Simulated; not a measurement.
## CuO: the effect of Hubbard term

Crystal: CuO.

```
Cu O
1.0
     2.34465   -1.71340    0.00000
     2.34465    1.71340    0.00000
    -0.86055    0.00000    5.05944
Cu O
2 2
Direct
  0.00320 0.49680 0.00000
  0.49680 0.00320 0.50000
  0.57140 0.40560 0.25370
  0.40560 0.57140 0.75370
```

Alike in all runs:

| Property | Result |
| --- | --- |
| Program | unnamed code |
| Task | band structure |
| Functional | PBE |
| Potentials or basis | built-in PAW |
| Cutoff | 420 eV (not typed: the program's choice for these potentials) |
| k mesh | 10 × 10 × 5 |
| Occupations | fermi-dirac, width 0.05 eV |
| Spin | no spin polarisation |
| Path | [["G", "Y", "F", "L", "I"], ["I1", "Z", "F1"], ["Y", "X1"], ["X", "G", "N"], ["M", "G"]] |
| Points for each segment of the path | 14 |
| Hubbard projectors | ortho-atomic (the default) |
| Double counting | fll (the default) |

```csv
Hubbard term,pressure (GPa),largest force (eV/Å)
none,5.7,0.76
Cu d U = 1 eV,?,?
Cu d U = 2 eV,6.5,0.79
Cu d U = 3 eV,7.0,0.81
Cu d U = 4 eV,7.5,0.82
Cu d U = 5 eV,8.1,0.83
Cu d U = 6 eV,8.8,0.85
Cu d U = 8 eV,10.2,0.87
```

What does the run with Hubbard term Cu d U = 1 eV give?

Pressure 6.1 GPa; largest force 0.78 eV/Å.

Worked out: A parabola through the other rows of the pressure, of slope 0.403 GPa per eV there, gives 6.1 GPa, against the run's 6.1. A straight line through the other rows of the largest force, of slope 0.0138 eV/Å per eV, gives 0.78 eV/Å, against the run's 0.78.

Caveats: the run has no spin polarisation; U without spin polarisation on a metal has little footing (some runs).

Wall-clock times with 4 atoms in the input: PBE+U band structure (7 runs), 19 to 24 s each; PBE band structure, 21 s. They ran on 2 threads of Arm Neoverse V1. Launch command: `dft run input.yaml --threads 2 --pin off --max-ram 5632MiB --backend cpu --events-out ev --progress --plain --runs-dir out`. The times give a sense of scale, and aren't a controlled comparison. The hosts were shared with other jobs. The program was a development build.
